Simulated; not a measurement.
# NiTe: a line through an energy map, part 2 of 2

Aim: follow the energy of NiTe (P6_3/mmc, No. 194; 4 atoms in the cell) along one coordinate, volume per atom, with the other held at c/a of the conventional cell = 1.236.

DFT PBE, scalar-relativistic, plane waves, PAW.

**8. The run at (18.971 Å³, 1.236)**

Input file input.yaml:

```yaml
crystal:
  lattice:
    - [4.1385062442, 0.0, 0.0]
    - [-2.0692531221, 3.5840515412, 0.0]
    - [0.0, 0.0, 5.1160214191]
  atoms:
    - { symbol: Ni, position: [0.0, 0.0, 0.0] }
    - { symbol: Ni, position: [0.0, 0.0, 0.5] }
    - { symbol: Te, position: [0.3333333333, 0.6666666667, 0.25] }
    - { symbol: Te, position: [0.6666666667, 0.3333333333, 0.75] }
basis:
  ecutwfc: 520.0
kpoints:
  mp_grid: { grid: [12, 12, 8] }
hamiltonian:
  xc: pbe
scf:
  occupations: { method: gaussian, width: 0.15 }
output:
  forces: true
  stress: true
  eigenvalues: true
```

On the command line:

```
$ dft run input.yaml --threads 4 --pin off --max-ram 8192MiB --backend cpu --events-out ev --progress --plain --runs-dir out
```

The log of the run, cut to the lines that bear on the results:

```text
[...]
SCF converged after 7 iterations
Free energy (F): -25640.016267 eV
[...]
E sigma→0 (E₀):  -25639.998640 eV
Entropy (-TS):   -0.035255 eV (-8.814 meV/atom)
Fermi energy:    14.095785 eV
[...]
--- Forces (eV/Å), atoms counted from 1 ---
  atom   1  Ni    -0.00000000    -0.00000000     0.00000000
  atom   2  Ni    -0.00000000    -0.00000000     0.00000000
  atom   3  Te     0.00000000     0.00000000     0.00000000
  atom   4  Te    -0.00000000    -0.00000000     0.00000000
[...]
--- Stress (GPa, compression-positive) ---
       -3.777246       0.000000       0.000000
        0.000000      -3.777246       0.000000
        0.000000       0.000000       1.649033
  P = ⅓ Tr σ = -1.9685 GPa (-19.685 kbar)
--- Band table (eV; the first three rows and the last of 95) ---
[...]
```

It took 5.6 s on 4 threads of Arm Neoverse V1, shared host; peak memory 0.61 GiB.

On the map this point reads 15 meV/atom.

**9. Point (19.343 Å³, 1.236)**

input.yaml: that of step 8 with these lines changed.

```diff
@@ -2,5 +2,5 @@
   lattice:
-    - [4.1385062442, 0.0, 0.0]
-    - [-2.0692531221, 3.5840515412, 0.0]
-    - [0.0, 0.0, 5.1160214191]
+    - [4.1653818219, 0.0, 0.0]
+    - [-2.0826909109, 3.6073264742, 0.0]
+    - [0.0, 0.0, 5.1492450082]
   atoms:
@@ -22 +22,5 @@
   eigenvalues: true
+  write_density: true
+  write_potential: true
+  elf: true
+  volumetric_format: npy
```

On the command line:

```
$ dft run input.yaml --threads 4 --pin off --max-ram 8192MiB --backend cpu --events-out ev --progress --plain --runs-dir out
```

The log of the run, cut to the lines that bear on the results:

```text
Warning: RAYON_NUM_THREADS=4 ignored (pool sized by the plan → 4); use --threads N
[...]
Pseudopotentials: kind: paw
Pseudopotential: Ni, paw, valence charge 18, recommended cutoff 420 eV (normal), Ni.paw
Pseudopotential: Te, paw, valence charge 16, recommended cutoff 420 eV (normal), Te.paw
Functional definition: PBE
[...]
Crystal: 4 atoms, lattice volume = 77.372 Å³
Basis set: ecut = 520 eV, 2125 PW (Γ), exchange–correlation on 64×64×80 points (8 copies of the dense FFT grid, shifted against one another)
Bands: 41, of which v1, the nominal top of the filled ones, is band 34 counted from 1 (33 counted from 0)
Symmetry: 24 space group operations
Space group: P63/mmc (ITA 194), of the structure as read, at distance tolerance 4.3e-5 Å
k-points: 95 of 1152
[...]
SCF iter   1: F=—  HF=-25639.991611 eV  |F-HF|=—  |Δ(HF+E_count)|=         —  Δρ=3.07e-3  dr2=3.29e-3  ethr=1.77e-3  ⟨swp⟩=6.6  Hψ=15329  notcnv=0
[...]
SCF iter   7: F=-25639.990020 eV  HF=-25639.990020 eV  |F-HF|=4.09e-8  |Δ(HF+E_count)|=   1.16e-8  Δρ=8.38e-6  dr2=4.60e-8  ethr=1.47e-10  ⟨swp⟩=7.0  Hψ=26437  notcnv=0
[...]
SCF converged after 7 iterations
Free energy (F): -25639.990020 eV
[...]
E sigma→0 (E₀):  -25639.971878 eV
Entropy (-TS):   -0.036283 eV (-9.071 meV/atom)
Fermi energy:    13.712425 eV
[...]
--- Forces (eV/Å), atoms counted from 1 ---
  atom   1  Ni    -0.00000000     0.00000000     0.00000000
  atom   2  Ni    -0.00000000     0.00000000    -0.00000000
  atom   3  Te     0.00000000    -0.00000000     0.00000000
  atom   4  Te    -0.00000000     0.00000000     0.00000000
[...]
--- Stress (GPa, compression-positive) ---
       -5.407037       0.000000       0.000000
        0.000000      -5.407037       0.000000
        0.000000       0.000000      -0.138908
  P = ⅓ Tr σ = -3.6510 GPa (-36.510 kbar)
--- Band table (eV; the first three rows and the last of 95) ---
[...]
```

It took 9.4 s on 4 threads of Arm Neoverse V1, shared host; peak memory 0.62 GiB.

Density in a lattice plane of the grid's cell (edges 4.17 and 5.15 Å, at 0.000 of the third edge), which holds Ni.

Values in e/Å³, 12 rows by 10 columns:
```
13.72  4.32  0.52  0.21  0.18  0.17  0.18  0.21  0.52  4.33
 0.84  0.50  0.25  0.21  0.23  0.25  0.23  0.21  0.25  0.50
 0.29  0.25  0.20  0.21  0.26  0.29  0.26  0.21  0.20  0.25
 0.84  0.50  0.25  0.21  0.23  0.25  0.23  0.21  0.25  0.50
13.72  4.32  0.52  0.21  0.18  0.17  0.18  0.21  0.52  4.33
60.88 14.39  0.90  0.21  0.15  0.14  0.15  0.21  0.90 14.39
13.72  4.33  0.52  0.21  0.18  0.17  0.18  0.21  0.52  4.32
 0.84  0.50  0.25  0.21  0.23  0.25  0.23  0.21  0.25  0.50
 0.29  0.25  0.20  0.21  0.26  0.29  0.26  0.21  0.20  0.25
 0.84  0.50  0.25  0.21  0.23  0.25  0.23  0.21  0.25  0.50
13.72  4.33  0.52  0.21  0.18  0.17  0.18  0.21  0.52  4.32
60.88 14.39  0.90  0.21  0.15  0.14  0.15  0.21  0.90 14.39
```
Columns run along the first of these edges and rows up along the second, over one cell in 10 and 12 even steps from the bottom left corner. Atoms in the plane (fractional): Ni at (0.00, 0.00), Ni at (0.00, 0.50).

ELF in the same plane.

Ten even steps from ' ' (0.16) to '@' (0.73):
```
##**--..      ..............      ..--**
----..      ..--------------..      ..--
..        ..--==++++++++++==--..        
        ..--==++++++++++++++==--..      
........::--==++++++++++++++==--::......
        ..--==++++++++++++++==--..      
..        ..--==++++++++++==--..        
----..      ..--------------..      ..--
##**--..      ..............      ..--**
@@%%==::      ....      ....      ::==%%
##**--..      ..............      ..--**
----..      ..--------------..      ..--
..        ..--==++++++++++==--..        
        ..--==++++++++++++++==--..      
........::--==++++++++++++++==--::......
        ..--==++++++++++++++==--..      
..        ..--==++++++++++==--..        
----..      ..--------------..      ..--
##**--..      ..............      ..--**
@@%%==::      ....      ....      ::==%%
```
Columns run along the first of these edges and rows up along the second, over one cell in 20 and 20 even steps from the bottom left corner. Atoms in the plane (fractional): Ni at (0.00, 0.00), Ni at (0.00, 0.50).

Both are smooth fields of the valence electrons: close to the nuclei they are not physical.

Outside the cores ELF peaks at 0.59 beside Te, off the lines to its neighbours, 1.2 Å from Te; 0.58 on the Te–Ni line, 1.2 Å from Te.

Energy on the map's scale: 22 meV/atom.

**10. The run at (19.715 Å³, 1.236)**

input.yaml: that of step 9 with these lines changed.

```diff
@@ -2,5 +2,5 @@
   lattice:
-    - [4.1653818219, 0.0, 0.0]
-    - [-2.0826909109, 3.6073264742, 0.0]
-    - [0.0, 0.0, 5.1492450082]
+    - [4.1919149946, 0.0, 0.0]
+    - [-2.0959574973, 3.6303048759, 0.0]
+    - [0.0, 0.0, 5.1820453163]
   atoms:
@@ -22,5 +22 @@
   eigenvalues: true
-  write_density: true
-  write_potential: true
-  elf: true
-  volumetric_format: npy
```

On the command line:

```
$ dft run input.yaml --threads 4 --pin off --max-ram 8192MiB --backend cpu --events-out ev --progress --plain --runs-dir out
```

The log of the run, cut to the lines that bear on the results:

```text
[...]
SCF converged after 6 iterations
Free energy (F): -25639.949041 eV
[...]
E sigma→0 (E₀):  -25639.930391 eV
Entropy (-TS):   -0.037299 eV (-9.325 meV/atom)
Fermi energy:    13.343469 eV
[...]
--- Forces (eV/Å), atoms counted from 1 ---
  atom   1  Ni    -0.00000000     0.00000000    -0.00000000
  atom   2  Ni     0.00000000    -0.00000000     0.00000000
  atom   3  Te     0.00000000    -0.00000000    -0.00000000
  atom   4  Te    -0.00000000     0.00000000     0.00000000
[...]
--- Stress (GPa, compression-positive) ---
       -6.850235       0.000000       0.000000
        0.000000      -6.850235      -0.000000
        0.000000      -0.000000      -1.732043
  P = ⅓ Tr σ = -5.1442 GPa (-51.442 kbar)
--- Band table (eV; the first three rows and the last of 95) ---
[...]
```

Wall time 5.3 s (4 threads of Arm Neoverse V1, shared host); peak memory 0.62 GiB.

That is 32 meV/atom from the zero.

**11. Point (20.087 Å³, 1.236)**

input.yaml: that of step 10 with these lines changed.

```diff
@@ -2,5 +2,5 @@
   lattice:
-    - [4.1919149946, 0.0, 0.0]
-    - [-2.0959574973, 3.6303048759, 0.0]
-    - [0.0, 0.0, 5.1820453163]
+    - [4.2181164642, 0.0, 0.0]
+    - [-2.1090582321, 3.6529960142, 0.0]
+    - [0.0, 0.0, 5.2144355731]
   atoms:
```

On the command line:

```
$ dft run input.yaml --threads 4 --pin off --max-ram 8192MiB --backend cpu --events-out ev --progress --plain --runs-dir out
```

The log of the run, cut to the lines that bear on the results:

```text
Warning: RAYON_NUM_THREADS=4 ignored (pool sized by the plan → 4); use --threads N
[...]
Pseudopotentials: kind: paw
Pseudopotential: Ni, paw, valence charge 18, recommended cutoff 420 eV (normal), Ni.paw
Pseudopotential: Te, paw, valence charge 16, recommended cutoff 420 eV (normal), Te.paw
Functional definition: PBE
[...]
Crystal: 4 atoms, lattice volume = 80.348 Å³
Basis set: ecut = 520 eV, 2173 PW (Γ), exchange–correlation on 64×64×80 points (8 copies of the dense FFT grid, shifted against one another)
Bands: 41, of which v1, the nominal top of the filled ones, is band 34 counted from 1 (33 counted from 0)
Symmetry: 24 space group operations
Space group: P63/mmc (ITA 194), of the structure as read, at distance tolerance 4.3e-5 Å
k-points: 95 of 1152
[...]
SCF iter   1: F=—  HF=-25639.896315 eV  |F-HF|=—  |Δ(HF+E_count)|=         —  Δρ=3.02e-3  dr2=2.61e-3  ethr=1.77e-3  ⟨swp⟩=6.6  Hψ=15291  notcnv=0
[...]
SCF iter   7: F=-25639.894989 eV  HF=-25639.894989 eV  |F-HF|=6.06e-9  |Δ(HF+E_count)|=   4.24e-8  Δρ=4.31e-6  dr2=1.00e-8  ethr=1.47e-10  ⟨swp⟩=9.2  Hψ=20116  notcnv=0
[...]
SCF converged after 7 iterations
Free energy (F): -25639.894989 eV
[...]
E sigma→0 (E₀):  -25639.875849 eV
Entropy (-TS):   -0.038280 eV (-9.570 meV/atom)
Fermi energy:    12.988061 eV
[...]
--- Forces (eV/Å), atoms counted from 1 ---
  atom   1  Ni     0.00000000     0.00000000    -0.00000000
  atom   2  Ni    -0.00000000     0.00000000     0.00000000
  atom   3  Te     0.00000000     0.00000000     0.00000000
  atom   4  Te    -0.00000000    -0.00000000     0.00000000
[...]
--- Stress (GPa, compression-positive) ---
       -8.127292      -0.000000       0.000000
       -0.000000      -8.127292       0.000000
        0.000000       0.000000      -3.151821
  P = ⅓ Tr σ = -6.4688 GPa (-64.688 kbar)
--- Band table (eV; the first three rows and the last of 95) ---
[...]
```

Run time: 5.7 s. Hardware: 4 threads of Arm Neoverse V1, shared host; peak memory 0.62 GiB.

That is 45 meV/atom from the zero.

**12. The line in numbers**

What follows sums up all 2 parts.

```
volume per atom (Å³)  step  energy (meV/atom)  slope (meV/atom per Å³)  pressure (GPa)
              17.111     3                 56                      −64            10.2
              17.483     4                 36                      −45             7.2
              17.855     5                 23                      −28             4.5
              18.227     7                 15                      −13             2.1
              18.599     –                 13                        0            −0.1
              18.971     8                 15                       12            −2.0
              19.343     9                 22                       23            −3.7
              19.715    10                 32                       32            −5.1
              20.087    11                 45                       40            −6.5
```

Energies count from the relaxed crystal. Rows without a step come from runs not printed here or follow by symmetry. Slopes come from the forces (and the stress, where the cell changes), not from differences of energies.

```csv
run,outcome
"step 6, run with ecutrho_ratio 9, basis.precision f64, xc rpbe, eigensolver.kind davidson, ecutwfc left out (against step 5)",converged; the pressure goes from 4.5 to 7.3 GPa
```

In words: Along the line the energy is lowest at 18.599 Å³, 13 meV/atom from the zero. Energies and slopes round the minimum, fitted together, put the minimum at 18.5860 Å³, with a curvature of about 34 meV/atom per (Å³)². V·d²E/dV² there is about 100 GPa, a bulk modulus under this line's constraint. The highest point computed, at 17.111 Å³, lies 43 meV/atom above the lowest. This is one cut through a surface in two coordinates; the map's lowest point lies off it. The runs treat Te without spin-orbit coupling. Spin polarisation is off in the runs that give these values; a magnetic solution could lie lower.
